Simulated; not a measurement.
**TlF: energy along a strain**

TlF, Fmmm, a = 5.180 Å, b = 5.495 Å, c = 6.080 Å (as given, not relaxed at this level: 0.7 GPa). The structure is a COD entry; whether it is the stable form wasn't checked. The program: PBEsol, PAW, 420 eV, Γ-centred 8×8×8 mesh on 2 atoms, Gaussian smearing 0.05 eV; no spin polarisation. Cell vectors (Å): 0.000 2.748 3.040; 2.590 0.000 3.040; 2.590 2.748 0.000. The cell is strained by x per cent times the pattern (1 1 0 0 0 0) in the order xx yy zz yz xz xy (engineering shears), with fractional coordinates held. y is the free energy over the start, V0 = 21.633 Å³/atom.

```
x (%) y (meV/atom)
-4.00             ?
-3.00         35.40
-2.00         19.29
-1.00          7.65
 0.00          0.00
 1.00         -4.10
 2.00         -5.14
 3.00         -3.40
 3.50         -1.64
 4.00          0.72
```

Task: Fit y = c1 x + c2 x² + c3 x³ to the other rows, get the stiffness along the pattern, and predict the missing energy.

Result: Least squares on the rows shown. y = −5.8378 x + 1.7776 x² − 0.068879 x³. The clamped-ion stiffness p·C·p = 2 × 17.78 eV × 160.2 / 21.633 Å³ = 263 GPa (second derivative at the start, which stands under stress). At x = -4.00 the fit asked for gives 56.20 meV/atom. The run gave 56.51 meV/atom, so the fit is 0.31 meV/atom too low, 0.5 % of the span of the series, against an rms of 0.03 meV/atom on the fitted rows. The row lies outside the fitted range. With a term in x⁴ added, a fit to the same known rows predicts 56.54 meV/atom, so most of the miss is curvature that the known rows already hold.

Spin–orbit coupling is left out, which can shift energies with elements as heavy as these.

Timing: 10 of the runs behind this (PBEsol single point; inputs of 2 atoms) took 1.8 to 3.4 s of wall time each (median 2.2 s), on one thread (processor not recorded). Launch command: `dft run input.yaml --threads 1 --pin off --max-ram 1228MiB --backend cpu --events-out ev --progress --plain --runs-dir out`. The program was a development build.
